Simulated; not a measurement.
A run of the program is set up as follows.

input.yaml

```yaml
crystal:
  lattice:
    - [2.34185, -1.7113, 0.0]
    - [2.34185, 1.7113, 0.0]
    - [-0.8500274268, 0.0, 5.0578693947]
  atoms:
    - { symbol: Cu, position: [0.5, 0.0, 0.5] }
    - { symbol: Cu, position: [0.0, 0.5, 0.0] }
    - { symbol: O, position: [0.4184, 0.5816, 0.75] }
    - { symbol: O, position: [0.5816, 0.4184, 0.25] }
hamiltonian:
  xc:
    exchange: hjs_pbesol
    correlation: pbesol
    exx: { coeff: 0.25, omega: 0.207 }
  pseudopotentials: { kind: paw }
kpoints:
  mp_grid: { grid: [5, 5, 3] }
  band_path:
    path:
      - [[0.0, 0.0, 0.0], [-0.5, -0.5, 0.0], [-0.5247847702, -0.5247847702, 0.3275098836], [-0.5, -0.5, 0.5], [-0.6335075857, -0.3664924143, 0.5]]
      - [[-0.3664924143, 0.3664924143, 0.5], [0.0, 0.0, 0.5], [-0.4752152298, -0.4752152298, 0.6724901164]]
      - [[-0.5, -0.5, 0.0], [-0.612731633, -0.387268367, 0.0]]
      - [[-0.387268367, 0.387268367, 0.0], [0.0, 0.0, 0.0], [-0.5, 0.0, 0.0]]
      - [[-0.5, 0.0, 0.5], [0.0, 0.0, 0.0]]
    npoints: 4
scf:
  occupations: { method: fermi_dirac, width: 0.05 }
  n_extra_bands: 10
output:
  forces: true
  stress: true
  eigenvalues: true
  fatbands: false
  write_density: true
  write_potential: true
  elf: true
  volumetric_format: npy
```

Potentials or basis: built-in PAW.

The run is started by

```sh
$ dft run input.yaml --threads 2 --pin off --max-ram 5632MiB --backend cpu --events-out ev --progress --plain --runs-dir out
```

**Question.** What does it give for the largest force?

**Answer.** 0.361 eV/Å.

**Question.** Estimate the band gap on the k mesh.

**Answer.** None (metal or under the smearing width).

**Question.** What does it give for the pressure?

**Answer.** -6.0 GPa.

Stress tensor (GPa, compression positive):
```
-6.32  0.00 -0.50
 0.00 -3.76  0.00
-0.50  0.00 -8.05
```

Caveat: the k mesh is coarse (spacing up to 0.46 Å⁻¹), so the values aren't converged, least of all with exact exchange; the pressure holds a Pulay correction of +0.7 GPa for the finite cutoff; the run has no spin polarisation; the PAW data sets come from PBE, with cores solved anew for the run's functional, which leaves a small shift of forces and pressure; the thresholds are loose for stress.

The HSEsol band structure behind this (4 atoms in its input) took 8.7 min on 2 threads of Intel Xeon at 2.5 GHz (Skylake/Cascade Lake), with a peak memory of 0.94 GiB. The host was shared with other jobs. The program was a development build.
